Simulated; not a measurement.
# BaO: consecutive steps of a trajectory

Theory: DFT PBEsol, scalar-relativistic, plane waves, PAW. Settings: plane waves to 420 eV, k-mesh 2×2×2 (shifted by 0.5, 0.5, 0.5 steps), Fermi–Dirac smearing 0.069 eV. The mesh is coarse. No spin polarisation.

16 atoms, starting at 1.02 times the perfect crystal's volume (space group Fm-3m, the cell as given, not relaxed at this level); Langevin thermostat at 800 K (friction 0.05 fs⁻¹), fixed cell; 28 steps of 4 fs. The run is short and not equilibrated. The time step is on the long side.

Positions in Å, velocities in 0.01 Å/fs, forces in eV/Å; dE is the potential energy from the first frame shown.

```xyz
16
Lattice="-5.5364 5.5364 0.0000 -5.5364 0.0000 5.5364 0.0000 5.5364 5.5364" Properties=species:S:1:pos:R:3:v100:R:3:forces:R:3 pbc="T T T" time_fs=36.00 dE_eV=0.0000 T_K=459
Ba   -0.0466   -0.0102    0.0379    0.0723    0.0390    0.1374    0.1141    0.5738   -0.2419
Ba   -2.9702    2.8678    0.0088   -0.3496    0.0933    0.2059    1.5650   -0.0729   -0.0655
Ba   -2.7960    0.0116    2.7723   -0.2077    0.0268   -0.0738   -0.0859    0.0443   -0.1316
Ba    0.0305    2.7531    2.7683    0.2591    0.0499   -0.1012   -0.3634    0.1777   -0.6078
Ba   -5.5249    2.7322    2.6651   -0.0429    0.0023   -0.3664   -0.0087    0.1846    0.8629
Ba   -2.7745    5.5648    2.8587   -0.2313   -0.0253    0.1457   -0.0409    0.0909    0.1042
Ba   -2.8077    2.8061    5.6235   -0.4071    0.0345    0.1338   -0.0242   -0.2394   -0.4410
Ba   -5.6106    5.5455    5.5209   -0.1959    0.1637    0.1292    0.1242   -0.4828   -0.0901
O    -8.2683    8.3436    8.2502   -0.1723    0.1476   -0.7463    0.0206    0.3292    0.1612
O    -5.5636    5.6706    8.3386   -0.0340    0.1299   -0.4783    0.1689    0.0089   -0.3721
O    -5.2963    8.3211    5.2670   -0.1715   -0.1608   -0.0670   -0.8374   -0.1797    0.6588
O    -8.4011    5.6508    5.2995    0.7031   -0.1842   -0.6478    0.3472   -0.4432    0.3445
O    -2.7722    5.3773    5.5673   -0.0357    0.1599   -0.4993   -0.1633    0.6066   -0.1011
O    -5.2687    2.7914    5.5240    0.8448    0.2219    0.2522   -0.5628    0.1830   -0.2304
O    -5.4591    5.6531    2.6930    0.0895    0.3148   -0.3568   -0.3030   -0.1278    0.2581
O    -2.8543    3.0846    2.6315    0.1582    0.1398   -1.1352    0.0497   -0.6533   -0.1082
16
Lattice="-5.5364 5.5364 0.0000 -5.5364 0.0000 5.5364 0.0000 5.5364 5.5364" Properties=species:S:1:pos:R:3:v100:R:3:forces:R:3 pbc="T T T" time_fs=40.00 dE_eV=0.0531 T_K=720
Ba   -0.0430   -0.0153    0.0422    0.1025   -0.2965    0.0738    0.0481    0.6098   -0.2767
Ba   -2.9841    2.8737    0.0177   -0.3465    0.2038    0.2368    1.6475   -0.1114   -0.1778
Ba   -2.8039    0.0158    2.7736   -0.1838    0.1859    0.1376   -0.0423    0.0560   -0.2137
Ba    0.0385    2.7584    2.7614    0.1388    0.2109   -0.2448   -0.4230    0.1838   -0.6001
Ba   -5.5282    2.7356    2.6507   -0.1250    0.1665   -0.3492   -0.0717    0.1607    0.9087
Ba   -2.7867    5.5606    2.8675   -0.3749   -0.1885    0.2952    0.0285    0.1538    0.1155
Ba   -2.8227    2.8065    5.6292   -0.3377   -0.0125    0.1489    0.1812   -0.2407   -0.4766
Ba   -5.6151    5.5551    5.5253   -0.0308    0.3171    0.0924    0.0889   -0.4878   -0.0949
O    -8.2751    8.3528    8.2227   -0.1588    0.3138   -0.6196    0.0767    0.3120    0.2151
O    -5.5667    5.6938    8.3184   -0.1230    1.0300   -0.5302    0.1729    0.0223   -0.3290
O    -5.3088    8.3023    5.2625   -0.4506   -0.7744   -0.1505   -0.8060   -0.1224    0.7037
O    -8.3796    5.6371    5.2756    0.3644   -0.4965   -0.5407    0.2614   -0.4171    0.4015
O    -2.7779    5.3832    5.5493   -0.2459    0.1316   -0.3951   -0.1031    0.5896   -0.0915
O    -5.2395    2.7909    5.5327    0.5915   -0.2562    0.1760   -0.7383    0.1396   -0.2868
O    -5.4595    5.6815    2.6739   -0.1066    1.0964   -0.6022   -0.2894   -0.2054    0.2286
O    -2.8356    3.0906    2.5851    0.7651    0.1602   -1.1741   -0.0314   -0.6427   -0.0260
16
Lattice="-5.5364 5.5364 0.0000 -5.5364 0.0000 5.5364 0.0000 5.5364 5.5364" Properties=species:S:1:pos:R:3:v100:R:3:forces:R:3 pbc="T T T" time_fs=44.00 dE_eV=0.1177 T_K=496
Ba   -0.0386   -0.0246    0.0443    0.1210   -0.1669    0.0343   -0.0232    0.6817   -0.2910
Ba   -2.9961    2.8827    0.0267   -0.2524    0.2423    0.2097    1.6954   -0.1585   -0.3372
Ba   -2.8083    0.0216    2.7775   -0.0362    0.1012    0.0596    0.0003    0.0622   -0.3280
Ba    0.0435    2.7694    2.7552    0.1124    0.3407   -0.0651   -0.4503    0.1719   -0.5889
Ba   -5.5291    2.7405    2.6364    0.0810    0.0793   -0.3686   -0.1650    0.1335    0.9521
Ba   -2.8020    5.5564    2.8796   -0.3896   -0.0194    0.3066    0.1056    0.2259    0.1042
Ba   -2.8333    2.8052    5.6299   -0.1912   -0.0518   -0.1136    0.3656   -0.2467   -0.4578
Ba   -5.6144    5.5655    5.5274    0.0655    0.1995    0.0097    0.0493   -0.5022   -0.0827
O    -8.2832    8.3668    8.2048   -0.2385    0.3798   -0.2720    0.1210    0.2779    0.2522
O    -5.5805    5.7273    8.2956   -0.5651    0.6405   -0.5980    0.1804   -0.0094   -0.2673
O    -5.3273    8.2851    5.2681   -0.4643   -0.0768    0.4288   -0.7338   -0.0523    0.6990
O    -8.3696    5.6359    5.2530    0.1208    0.4336   -0.5807    0.1733   -0.4301    0.4776
O    -2.7934    5.3819    5.5403   -0.5197   -0.1925   -0.0608   -0.0397    0.6043   -0.1081
O    -5.2157    2.7958    5.5379    0.5754    0.4958    0.0759   -0.9156    0.0936   -0.3200
O    -5.4628    5.7119    2.6572   -0.0564    0.4156   -0.2374   -0.2712   -0.2641    0.1908
O    -2.8122    3.0907    2.5371    0.3971   -0.1499   -1.2071   -0.0923   -0.5878    0.1052
16
Lattice="-5.5364 5.5364 0.0000 -5.5364 0.0000 5.5364 0.0000 5.5364 5.5364" Properties=species:S:1:pos:R:3:v100:R:3:forces:R:3 pbc="T T T" time_fs=48.00 dE_eV=0.1377 T_K=616
Ba   -0.0276   -0.0281    0.0469    0.4246   -0.0057    0.0944   -0.1071    0.7510   -0.2935
Ba   -3.0052    2.8895    0.0340   -0.1978    0.0999    0.1531    1.8468   -0.2027   -0.4881
Ba   -2.8132    0.0226    2.7761   -0.2062   -0.0490   -0.1311    0.0532    0.0919   -0.4096
Ba    0.0477    2.7869    2.7547    0.0942    0.5331    0.0414   -0.4679    0.1195   -0.5764
Ba   -5.5280    2.7457    2.6237   -0.0303    0.1805   -0.2642   -0.2515    0.1058    0.9934
Ba   -2.8164    5.5536    2.8907   -0.3302   -0.1205    0.2517    0.1862    0.2229    0.0724
Ba   -2.8383    2.8049    5.6244   -0.0564    0.0364   -0.1602    0.4029   -0.2485   -0.4295
Ba   -5.6121    5.5719    5.5248    0.0508    0.1206   -0.1396   -0.0050   -0.5267   -0.0595
O    -8.2830    8.3746    8.1858    0.2446    0.0033   -0.6793    0.1038    0.2122    0.2514
O    -5.5932    5.7478    8.2649   -0.0716    0.3762   -0.9289    0.1673   -0.0721   -0.2015
O    -5.3321    8.2863    5.2930    0.2153    0.1446    0.8008   -0.8112   -0.0068    0.5714
O    -8.3705    5.6360    5.2390   -0.1701   -0.4246   -0.1145    0.1147   -0.4025    0.5381
O    -2.7999    5.3868    5.5412    0.2006    0.4304    0.0988   -0.0067    0.5721   -0.1646
O    -5.2160    2.8183    5.5232   -0.5844    0.6280   -0.8025   -0.9049    0.0592   -0.2812
O    -5.4676    5.7285    2.6418   -0.1785    0.4200   -0.5308   -0.2216   -0.2460    0.1699
O    -2.7900    3.0656    2.4952    0.7119   -1.0865   -0.8664   -0.0989   -0.4295    0.3073
16
Lattice="-5.5364 5.5364 0.0000 -5.5364 0.0000 5.5364 0.0000 5.5364 5.5364" Properties=species:S:1:pos:R:3:v100:R:3:forces:R:3 pbc="T T T" time_fs=52.00 dE_eV=0.1481 T_K=802
Ba   -0.0126   -0.0304    0.0509    0.3233   -0.1096    0.1035   -0.2230    0.8416   -0.3039
Ba   -3.0176    2.8911    0.0419   -0.4227   -0.0219    0.2437    2.0559   -0.2527   -0.6106
Ba   -2.8191    0.0190    2.7745   -0.0886   -0.1309    0.0500    0.1126    0.1623   -0.4727
Ba    0.0520    2.8088    2.7545    0.1207    0.5609   -0.0524   -0.5126    0.0447   -0.5842
Ba   -5.5259    2.7549    2.6119    0.1378    0.2776   -0.3241   -0.3328    0.0401    1.0587
Ba   -2.8291    5.5513    2.8991   -0.3051    0.0077    0.1632    0.2711    0.1698    0.0360
Ba   -2.8404    2.8062    5.6203   -0.0520    0.0271   -0.0474    0.3277   -0.2506   -0.4954
Ba   -5.6145    5.5799    5.5162   -0.1723    0.2806   -0.2888   -0.0598   -0.5625   -0.0183
O    -8.2734    8.3690    8.1424    0.2297   -0.2924   -1.4824    0.0627    0.1163    0.3394
O    -5.5971    5.7623    8.2406   -0.1278    0.3434   -0.2842    0.1061   -0.1381   -0.1507
O    -5.3392    8.2986    5.3245   -0.5818    0.4717    0.7561   -0.9258    0.0103    0.4125
O    -8.3659    5.6215    5.2372    0.3932   -0.2898    0.0332    0.0655   -0.3414    0.5840
O    -2.8002    5.3962    5.5462   -0.2177    0.0362    0.1444    0.0041    0.5142   -0.2591
O    -5.2371    2.8407    5.5024   -0.4556    0.4892   -0.2344   -0.7546    0.0468   -0.2239
O    -5.4895    5.7393    2.6286   -0.9005    0.1196   -0.1272   -0.0921   -0.2118    0.1852
O    -2.7579    3.0107    2.4624    0.8929   -1.6262   -0.7477   -0.1050   -0.1891    0.5030
16
Lattice="-5.5364 5.5364 0.0000 -5.5364 0.0000 5.5364 0.0000 5.5364 5.5364" Properties=species:S:1:pos:R:3:v100:R:3:forces:R:3 pbc="T T T" time_fs=56.00 dE_eV=0.2122 T_K=824
Ba   -0.0021   -0.0323    0.0467    0.2037    0.0181   -0.3127   -0.3386    0.9480   -0.2527
Ba   -3.0327    2.8907    0.0520   -0.3282   -0.0002    0.2585    2.1768   -0.3000   -0.6857
Ba   -2.8237    0.0129    2.7777   -0.1417   -0.1732    0.1054    0.1815    0.2338   -0.5681
Ba    0.0595    2.8342    2.7529    0.2537    0.7096   -0.0317   -0.5770   -0.0802   -0.6042
Ba   -5.5220    2.7631    2.6017    0.0524    0.1341   -0.1845   -0.4146   -0.0021    1.1101
Ba   -2.8381    5.5545    2.9046   -0.1448    0.1489    0.1127    0.3165    0.1385    0.0060
Ba   -2.8438    2.8074    5.6137   -0.1160    0.0321   -0.2835    0.3388   -0.2333   -0.6418
Ba   -5.6241    5.5873    5.5039   -0.3066    0.0907   -0.3256   -0.0814   -0.5741    0.0246
O    -8.2736    8.3493    8.0826   -0.2450   -0.7040   -1.4774    0.0340    0.0432    0.5881
O    -5.6020    5.7768    8.2290   -0.1239    0.3716   -0.2924    0.0424   -0.2241   -0.1168
O    -5.3585    8.3191    5.3615   -0.3814    0.5488    1.0755   -0.8949   -0.0062    0.2554
O    -8.3453    5.6311    5.2418    0.6325    0.7627    0.1989    0.0193   -0.3997    0.6164
O    -2.7940    5.4057    5.5577    0.5316    0.4392    0.4130    0.0004    0.5375   -0.3698
O    -5.2487    2.8479    5.4907   -0.1225   -0.1232   -0.3409   -0.7428    0.0735   -0.1752
O    -5.5254    5.7385    2.6205   -0.8796   -0.1510   -0.2753    0.0582   -0.1591    0.2187
O    -2.7291    2.9561    2.4392    0.5465   -1.0837   -0.4025   -0.1187    0.0043    0.5948
16
Lattice="-5.5364 5.5364 0.0000 -5.5364 0.0000 5.5364 0.0000 5.5364 5.5364" Properties=species:S:1:pos:R:3:v100:R:3:forces:R:3 pbc="T T T" time_fs=60.00 dE_eV=0.2977 T_K=840
Ba    0.0033   -0.0302    0.0371    0.0642    0.0866   -0.1637   -0.4221    1.0408   -0.1868
Ba   -3.0402    2.8896    0.0602   -0.0497   -0.0566    0.1541    2.2097   -0.3409   -0.7104
Ba   -2.8281    0.0071    2.7788   -0.0752   -0.1169   -0.0474    0.2412    0.2749   -0.6314
Ba    0.0673    2.8595    2.7529    0.1361    0.5514    0.0319   -0.6171   -0.2121   -0.6368
Ba   -5.5158    2.7681    2.5957    0.2583    0.1143   -0.1168   -0.4932   -0.0094    1.1352
Ba   -2.8418    5.5567    2.9082   -0.0363   -0.0362    0.0670    0.3331    0.1677   -0.0372
Ba   -2.8476    2.8068    5.6037   -0.0744   -0.0615   -0.2160    0.3856   -0.1769   -0.7837
Ba   -5.6389    5.5939    5.4840   -0.4345    0.2378   -0.6679   -0.0649   -0.5546    0.0888
O    -8.2678    8.3170    8.0295    0.5277   -0.9133   -1.1434   -0.0307    0.0332    0.8690
O    -5.5966    5.7934    8.2306    0.3841    0.4406    0.3689   -0.0108   -0.3525   -0.1479
O    -5.3746    8.3561    5.4025   -0.4128    1.2929    0.9510   -0.7969   -0.0954    0.0736
O    -8.3212    5.6699    5.2549    0.5738    1.1560    0.4507    0.0282   -0.5498    0.5667
O    -2.7768    5.4199    5.5628    0.3184    0.2788   -0.1611   -0.0489    0.5919   -0.4270
O    -5.2538    2.8469    5.4752   -0.1407    0.0833   -0.4264   -0.8031    0.1693   -0.1044
O    -5.5652    5.7393    2.6031   -1.0924    0.2018   -0.5817    0.1825   -0.0891    0.3320
O    -2.7116    2.9204    2.4266    0.3327   -0.6864   -0.2262   -0.0926    0.1031    0.6003
```

Task: What is the next frame? The thermostat's random kicks make it one of many possible.

Result:
```xyz
16
Lattice="-5.5364 5.5364 0.0000 -5.5364 0.0000 5.5364 0.0000 5.5364 5.5364" Properties=species:S:1:pos:R:3:v100:R:3:forces:R:3 pbc="T T T" time_fs=64.00 dE_eV=0.3728 T_K=926
Ba   -0.0012   -0.0284    0.0305   -0.2899    0.0053   -0.1663   -0.4291    1.1096   -0.1845
Ba   -3.0395    2.8843    0.0660    0.0854   -0.2077    0.1306    2.0284   -0.3512   -0.7635
Ba   -2.8313    0.0057    2.7766   -0.0882    0.0502   -0.0641    0.2776    0.2751   -0.5978
Ba    0.0704    2.8811    2.7503    0.0176    0.5292   -0.1600   -0.6171   -0.2966   -0.6556
Ba   -5.5071    2.7725    2.5936    0.1736    0.1049    0.0131   -0.5780   -0.0380    1.1485
Ba   -2.8426    5.5538    2.9123   -0.0058   -0.1108    0.1399    0.3374    0.2368   -0.1123
Ba   -2.8506    2.8067    5.5947   -0.0759    0.0610   -0.2343    0.4024   -0.0996   -0.8276
Ba   -5.6531    5.6061    5.4620   -0.2755    0.3730   -0.4319   -0.0506   -0.5469    0.1554
O    -8.2697    8.2819    7.9995   -0.6214   -0.8386   -0.3333   -0.0500    0.0407    1.0609
O    -5.5706    5.7988    8.2493    0.9095   -0.1748    0.5566   -0.0916   -0.4037   -0.2352
O    -5.4085    8.4067    5.4316   -1.2461    1.2214    0.4906   -0.5077   -0.2205   -0.0412
O    -8.2995    5.7273    5.2806    0.5147    1.6889    0.8170    0.0660   -0.7649    0.4430
O    -2.7612    5.4345    5.5583    0.4574    0.4591   -0.0660   -0.1130    0.6780   -0.4336
O    -5.2604    2.8638    5.4526   -0.1961    0.7758   -0.7003   -0.8789    0.2852   -0.0690
O    -5.6098    5.7451    2.5731   -1.1230    0.0910   -0.8976    0.3024   -0.0646    0.5167
O    -2.6904    2.8948    2.4123    0.7252   -0.5881   -0.4881   -0.0981    0.1606    0.5957
```

Wall time of the runs with 16 atoms in the input: PBEsol single point, 3.4 s; PBEsol dynamics run, 81 s. They ran on 4 threads (processor not recorded). Launch command: `dft run input.yaml --threads 4 --pin off --max-ram 5120MiB --backend cpu --events-out ev --progress --plain --runs-dir out`. This isn't a like-for-like benchmark. The program was a development build.
